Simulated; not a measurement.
# Cs4Li2GdYCl12: frames of a relaxation, Gd_Y, charge +0, atoms relaxed at the host's cell

Computed with a plane-wave PAW code (scalar-relativistic, PAW set soft_2): PBE+U (Gd 6 eV), collinear spin, 420 eV cutoff, k-mesh 2×2×2 shifted by half a step.

Positions in Å and forces in eV/Å; free energies count from the last frame.

```
20
Lattice="0.000 -5.311 5.311 0.000 5.311 5.311 -10.622 0.000 0.000" Properties=species:S:1:pos:R:3:forces:R:3 pbc="T T T" step=1 dE=0.056eV
Cs   -2.655    2.655    2.655    0.021    0.015   -0.022
Cs   -7.966   -2.655    2.655   -0.004   -0.006    0.021
Cs   -7.966    2.655    2.655   -0.007    0.021   -0.030
Cs   -2.655   -2.655    2.655    0.020   -0.004    0.018
Li   -5.311    0.000    0.000    0.007    0.054   -0.032
Li    0.000    0.000    5.311    0.019   -0.002    0.003
Gd   -5.275    0.052    5.283   -0.148   -0.468    0.234
Y   -10.622    0.000    0.000   -0.007    0.006   -0.007
Cl   -7.974    0.000    0.000    0.023    0.003   -0.004
Cl   -2.630   -0.042    5.348    0.252    0.083   -0.064
Cl   -5.262    0.021    7.958   -0.046    0.012    0.203
Cl    0.000    0.000    2.648   -0.001    0.000   -0.001
Cl   -2.648   -5.311    5.311   -0.002   -0.016    0.014
Cl   -7.947    0.005    5.313   -0.196   -0.005    0.006
Cl   -5.343    2.639    5.279    0.056    0.624    0.017
Cl    0.000   -2.663    5.311    0.010   -0.017   -0.001
Cl   -5.279   -2.612    5.307   -0.035   -0.299   -0.002
Cl  -10.622    2.663    5.311   -0.004    0.002    0.000
Cl   -5.316    0.009    2.652    0.033   -0.004   -0.369
Cl    0.000    0.000    7.974    0.010    0.001    0.018
```

```
20
Lattice="0.000 -5.311 5.311 0.000 5.311 5.311 -10.622 0.000 0.000" Properties=species:S:1:pos:R:3:forces:R:3 pbc="T T T" step=2 dE=0.024eV
Cs   -2.649    2.684    2.623    0.023   -0.025    0.032
Cs   -7.971   -2.652    2.654   -0.013    0.002   -0.005
Cs   -7.966    2.650    2.661   -0.017    0.003    0.000
Cs   -2.644   -2.666    2.676    0.019    0.016   -0.025
Li   -5.301    0.010   -0.009   -0.001   -0.016    0.011
Li   -0.006    0.000    5.313    0.004    0.009   -0.006
Gd   -5.310    0.005    5.306    0.025    0.064   -0.038
Y   -10.613   -0.002    0.003    0.002   -0.027    0.020
Cl   -7.961    0.003   -0.003   -0.078   -0.008    0.009
Cl   -2.601    0.020    5.299   -0.201   -0.026    0.016
Cl   -5.298    0.025    8.011    0.000   -0.014   -0.240
Cl   -0.003    0.004    2.650    0.023   -0.004   -0.014
Cl   -2.639   -5.328    5.326    0.056    0.033   -0.026
Cl   -8.011   -0.009    5.324    0.197    0.016   -0.019
Cl   -5.303    2.718    5.293   -0.015   -0.287    0.001
Cl    0.018   -2.667    5.311   -0.022    0.010    0.001
Cl   -5.311   -2.700    5.306    0.014    0.241    0.007
Cl  -10.628    2.663    5.309    0.028    0.014    0.005
Cl   -5.292    0.002    2.594   -0.024    0.001    0.281
Cl    0.016    0.002    7.980   -0.018   -0.001   -0.010
```

```
20
Lattice="0.000 -5.311 5.311 0.000 5.311 5.311 -10.622 0.000 0.000" Properties=species:S:1:pos:R:3:forces:R:3 pbc="T T T" step=4 dE=0.000eV
Cs   -2.641    2.669    2.642    0.007   -0.009    0.010
Cs   -7.973   -2.655    2.657   -0.001    0.002   -0.001
Cs   -7.972    2.656    2.655   -0.002    0.003   -0.002
Cs   -2.640   -2.656    2.661    0.005    0.004   -0.007
Li   -5.304    0.004   -0.003    0.000    0.001    0.000
Li   -0.003    0.004    5.309    0.006    0.001    0.000
Gd   -5.304    0.008    5.306   -0.004   -0.012    0.007
Y   -10.615    0.000    0.001    0.002    0.004   -0.002
Cl   -7.972    0.002   -0.001   -0.004    0.002   -0.001
Cl   -2.620    0.004    5.309   -0.002    0.004   -0.004
Cl   -5.297    0.016    7.986   -0.006   -0.004   -0.005
Cl    0.008    0.002    2.647   -0.001    0.000    0.001
Cl   -2.636   -5.311    5.312    0.001    0.001   -0.001
Cl   -7.985    0.000    5.314   -0.001    0.002   -0.003
Cl   -5.308    2.684    5.297    0.004    0.009    0.004
Cl    0.006   -2.663    5.310    0.000   -0.001    0.000
Cl   -5.301   -2.672    5.311   -0.002   -0.002    0.001
Cl  -10.615    2.665    5.310    0.000   -0.002    0.000
Cl   -5.303    0.001    2.628   -0.001   -0.001    0.001
Cl    0.006    0.002    7.975   -0.001    0.000    0.000
```

Caveats: open f or d shells may hold a state above the lowest.

Timing: 5 timed runs behind this needed 3.2 s to 2.2 min of wall time each (median 14 s), on 8 threads of Intel Xeon at 2.7 GHz. Of these: PBE single point (20 atoms), 3.2 s; PBE cell relaxation (10 atoms), 14 s; PBE+U relaxation (20 atoms), 94 s; PBE phonon run, 2.2 min. Launch command: `dft run input.yaml --threads 8 --pin off --max-ram 14336MiB --backend cpu --events-out ev --progress --plain --runs-dir out`. This isn't a like-for-like benchmark. The machines were shared with other jobs. The program was a development build.
